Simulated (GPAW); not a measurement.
The system is NiPt3.

```
Pt Ni
1.0
     3.85504    0.00000    0.00000
     0.00000    3.85504    0.00000
     0.00000    0.00000    3.85504
Pt Ni
3 1
Direct
  0.50000 0.50000 0.00000
  0.50000 0.00000 0.50000
  0.00000 0.50000 0.50000
  0.00000 0.00000 0.00000
```

The cell comes from a database or a generator and needn't be the stable form of this composition.

* Program: GPAW 26.7.0
* Task: relaxation of cell and atoms
* Functional: PBEsol
* Dispersion: D3
* Potentials or basis: PAW data sets generated in the run's folder for this functional
* Cutoff: 600 eV
* Basis: pw
* k mesh: 5 × 5 × 5
* Occupations: fermi-dirac, width 0.05 eV
* Spin: collinear spin, ferromagnetic start
* Starting moments: [0.0, 0.0, 0.0, 1.0] μB

At the start: pressure -11.2 GPa; volume 14.32 Å³/atom.

Question: How do energy, volume and symmetry change on relaxing?

Answer: Over 4 steps the energy falls by 24.1 meV/atom and the volume is 13.68 Å³/atom (-4.5 %); space group Pm-3m (No. 221, to 0.05 Å); moment 1.26 μB per cell.

The path:
```
step  energy change (eV)  largest force (eV/Å)  pressure (GPa)  volume (Å³)
   1              0.0000                0.0000          -11.23        57.29
   2             -0.0382                0.0000           -8.89        56.68
   3             -0.0960                0.0000            0.90        54.52
   4             -0.0962                0.0000           -0.06        54.71
```

Final structure:
```yaml
crystal:
  lattice:
    - [3.79615, 0.00000, 0.00000]
    - [0.00000, 3.79615, 0.00000]
    - [0.00000, 0.00000, 3.79615]
  atoms:
    - { symbol: Pt, position: [0.50000, 0.50000, 0.00000] }
    - { symbol: Pt, position: [0.50000, 0.00000, 0.50000] }
    - { symbol: Pt, position: [0.00000, 0.50000, 0.50000] }
    - { symbol: Ni, position: [0.00000, 0.00000, 0.00000] }
```

Caveat: each step starts from the last one's moments, so a moment once lost doesn't come back; the stock nickel data set gives pressures a few GPa off other programs; the real-space grid changes only in steps as the cell moves; pairwise dispersion overbinds metals, which lowers pressure and volume.

The PBEsol+D3 cell relaxation behind this (4 atoms in its input) took 4.3 min of wall time on one thread of Arm Neoverse V2. The host was shared, so the time is rough.
